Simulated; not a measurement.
**What is wrong with this input? (TiCo₃)**

Someone meant to compute TiCo₃ with r2SCAN, plane waves and PAW and wrote this input. Its settings were carried over from an input for a code that works in rydberg.

```yaml
crystal:
  lattice:
    - [3.614, 0.0, 0.0]
    - [0.0, 3.614, 0.0]
    - [0.0, 0.0, 3.614]
  atoms:
    - { symbol: Ti, position: [0.0, 0.0, 0.0], spin: -0.74 }
    - { symbol: Co, position: [0.0, 0.5, 0.5], spin: 1.48 }
    - { symbol: Co, position: [0.5, 0.0, 0.5], spin: 1.48 }
    - { symbol: Co, position: [0.5, 0.5, 0.0], spin: 1.48 }
basis:
  ecutwfc: 40
kpoints:
  mp_grid: { grid: [12, 12, 12] }
hamiltonian:
  xc: r2scan
scf:
  occupations: { method: gaussian, width: 0.1 }
  max_iter: 91
output:
  forces: true
  stress: true
  eigenvalues: true
  populations: true
magnetization:
  spin_polarized: true
```

Command:

```bash
dft run input.yaml --threads 1 --pin off --max-ram 2560MiB --backend cpu --events-out ev --progress --plain --runs-dir out
```

From the log:

```text
Error: inconsistent input (basis.ecutwfc, kpoints): the smallest per-k basis holds n_pw = 20 plane waves (k-point 27, counted from 0 among those solved) but the deck needs at least 34 band(s) per channel, and no run solves more bands than the smallest per-k basis has plane waves; raise basis.ecutwfc until the smallest per-k basis, which caps the automatic band count, holds at least 34 plane waves
```

Problem. Name the fault and the cure.

Solution. The fault is a cutoff meant in rydberg typed as eV. A bare number is read in eV; 1 Ry is 13.606 eV. The cure is a cutoff in eV, here the recommended one.

Mended input, as a difference (which also takes the iteration limit and starting moments of the reference run):

```diff
 crystal:
   atoms:
-    - { symbol: Ti, position: [0.0, 0.0, 0.0], spin: -0.74 }
-    - { symbol: Co, position: [0.0, 0.5, 0.5], spin: 1.48 }
-    - { symbol: Co, position: [0.5, 0.0, 0.5], spin: 1.48 }
-    - { symbol: Co, position: [0.5, 0.5, 0.0], spin: 1.48 }
+    - { symbol: Ti, position: [0.0, 0.0, 0.0], spin: -0.76 }
+    - { symbol: Co, position: [0.0, 0.5, 0.5], spin: 1.46 }
+    - { symbol: Co, position: [0.5, 0.0, 0.5], spin: 1.46 }
+    - { symbol: Co, position: [0.5, 0.5, 0.0], spin: 1.46 }
 basis:
-  ecutwfc: 40
+  ecutwfc: 500
 scf:
-  max_iter: 91
```

The mended run converges, with a pressure of -4.27 GPa, no gap, site moments (μB) Ti -0.68, Co +1.35 (×3).

The mended run took 88 s on 1 thread of Oxide Virtual Turin-like Processor (Zen 5) (shared host), peak memory 0.75 GiB.